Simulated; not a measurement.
LaSb:

```
La Sb
1.0
     0.00000    3.24500    3.24500
     3.24500    0.00000    3.24500
     3.24500    3.24500    0.00000
La Sb
1 1
Direct
  0.00000 0.00000 0.00000
  0.50000 0.50000 0.50000
```

Base run:

* Program: an electronic-structure code
* Functional: HF
* Potentials or basis: built-in PAW
* Cutoff: 420 eV (not typed: the program's choice for these potentials)
* k mesh: 4 × 4 × 4
* Occupations: fermi-dirac, width 0.05 eV
* Spin: no spin polarisation

Its results: band gap on the k mesh 3.71 eV, indirect (least direct gap 4.96 eV); pressure 9.7 GPa.

The run is repeated on the same cell with these changes: functional from HF to r2SCAN50; cutoff from 420 eV (not typed: the program's choice for these potentials) to 500 eV (not typed: the program's choice for these potentials). What comes out?

Band gap on the k mesh 1.23 eV, indirect (least direct gap 2.20 eV); pressure 2.0 GPa.

Caveats: the magnetic or orbital state may not be the lowest; spin-orbit coupling is left out, which moves the levels of the heavy elements; the PAW data sets come from PBE, with cores solved anew for the run's functional, which leaves a small shift of forces and pressure; the thresholds are loose for stress.

A k mesh can miss the band edges.

Wall time of the runs with 2 atoms in the input: HF single point, 60 s; r2SCAN50 single point, 64 s. They ran on one NVIDIA H100 GPU, with 2 threads of AMD EPYC 7R13 (Zen 3). Each time covers all that its run computed. The hosts were shared, and the program was a development build.
